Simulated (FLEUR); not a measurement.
## CeO2 under changes of volume

One of the cells (13.175 Å³/atom); the others are scaled copies at fixed shape and fractional positions:

```
Ce O
1.0
     0.00000    2.70365    2.70365
     2.70365    0.00000    2.70365
     2.70365    2.70365    0.00000
Ce O
1 2
Direct
  0.00000 0.00000 0.00000
  0.75000 0.75000 0.75000
  0.25000 0.25000 0.25000
```

```yaml
Program: FLEUR MaX-R8.1 (later development tree)
Functional: PBEsol
Potentials_or_basis: all-electron
Basis: FLAPW
Kmax: 4.59 1/bohr
k_mesh: 9 × 9 × 9
Occupations: fermi-dirac, width 0.05 eV
Spin: collinear spin, ferromagnetic start
Starting_moments: "[1.0, 0.0, 0.0] μB"
```

```csv
volume (Å³/atom),energy over the lowest point (meV/atom),gap on the mesh (eV)
12.385,26.21,2.25
12.648,10.15,2.19
12.912,?,?
13.175,0.00,2.07
13.439,4.56,2.01
13.702,14.76,1.95
13.966,29.81,1.89
```

Task: What does the run at 12.912 Å³/atom give?

Result: Energy over the lowest point 1.51 meV/atom; gap on the mesh 2.13 eV.

Worked out: A Birch-Murnaghan fit of order 3 (a polynomial in V^(-2/3)) to the other rows has its minimum at 13.11 Å³/atom with B0 = V·E''(V) = 192 GPa and B' = 4.3. It gives 1.62 meV/atom at 12.912 Å³/atom, against the run's 1.51. A straight line through the other rows of the gap, of slope -2.99 eV per unit of ln V, gives 2.13 eV, against the run's 2.13.

Energies are extrapolated to zero smearing.

Caveats: the magnetic or orbital state may not be the lowest; spin-orbit coupling is left out, which moves the levels of the heavy elements; an odd mesh through Γ misses points on the zone boundary, where band edges often lie; without U or exact exchange the f levels are misplaced, which can shift volumes.

Run times: 7 timed runs behind this (PBEsol equation of state; inputs of 3 atoms) took 29 to 35 s of wall time each (median 31 s), on 4 MPI ranks of Intel Xeon 6975P-C (Granite Rapids). Launch command: `inpgen -f crystal.txt -profile fastHighL; mpirun -n 4 fleur_MPI -pe_per_kpt 1`. The hosts were shared with other jobs.
